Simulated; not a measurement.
## MgZr$_{2}$: enthalpy under pressure, worked through

Theory: DFT PBE, scalar-relativistic, plane waves, PAW. Run with 420 eV cutoff, 15×15×15 k-mesh, Gaussian smearing of 0.10 eV, no spin polarisation.

Reference structure (relaxed):

```yaml
crystal:
  lattice:
    - [1.61652, 0.93330, 7.77651]
    - [-1.61652, 0.93330, 7.77651]
    - [0.00000, -1.86660, 7.77651]
  atoms:
    - { symbol: Mg, position: [0.00000, 0.00000, 0.00000] }
    - { symbol: Zr, position: [0.21943, 0.21943, 0.21943] }
    - { symbol: Zr, position: [0.78057, 0.78057, 0.78057] }
```

Cell and atoms were relaxed at each target pressure within the start's symmetry (R-3m), at zero temperature; other phases can be more stable under pressure. H = E + PV with P the target; E is the free energy at the smearing used, whose derivative the pressure is, per atom and counted from zero pressure.

| P (GPa) | V (Å³/atom) | E − E0 (meV) | H − H0 (meV) |
| --- | --- | --- | --- |
| 0 | 23.465 | 0.0 | 0.0 |
| 1 | 23.127 | 1.1 | 145.4 |
| 4 | 22.236 | 14.8 | 570.0 |
| 12 | 20.349 | 106.5 | 1630.6 |

Problem. Thermodynamics gives dH/dP = V along a relaxed path. Integrate V over P by the trapezoid rule and compare with the computed enthalpies.

Solution. With 1 eV/Å³ = 160.22 GPa, each step adds the mean volume times ΔP / 160.22:
| P (GPa) | ∫V dP (meV) | H − H0 (meV) | difference (meV) |
| --- | --- | --- | --- |
| 1 | 145.4 | 145.4 | 0.0 |
| 4 | 570.1 | 570.0 | 0.2 |
| 12 | 1633.3 | 1630.6 | 2.7 |

V(P) curves upward, so the trapezoid rule runs high; integrating a smooth curve through the same points puts that excess at about 2.3 meV at 12 GPa, against the 2.7 meV found.

Problem. At 12 GPa, how much of the enthalpy change is stored energy and how much is the PV term?

Solution. E rises by 106 meV/atom and PV is 12 × 20.349 / 160.22 = 1524 meV/atom, so PV makes 93 % of ΔH. So between rival structures at high pressure a small difference in volume can outweigh the difference in energy: 1 % of this volume is worth 15.2 meV/atom at this pressure.

Problem. What bulk modulus do the lowest pressures give?

Solution. From the pressures that the runs reached, -1.03 GPa (23.835 Å³) and 1.03 GPa (23.127 Å³), B = −ΔP/Δln V = 2.06 / 0.0301 = 68 GPa, a mean over that range.

1 further run of this set didn't finish or converge.

Timing: 5 of the runs behind this (inputs of 3 atoms) needed 64 s to 2.5 min of wall time each (median 2 min), on one thread (processor not recorded). Among them: PBE cell relaxation, 64 s. Launch command: `dft run input.yaml --threads 1 --pin off --max-ram 1331MiB --backend cpu --events-out ev --progress --plain --runs-dir out`. The program was a development build.
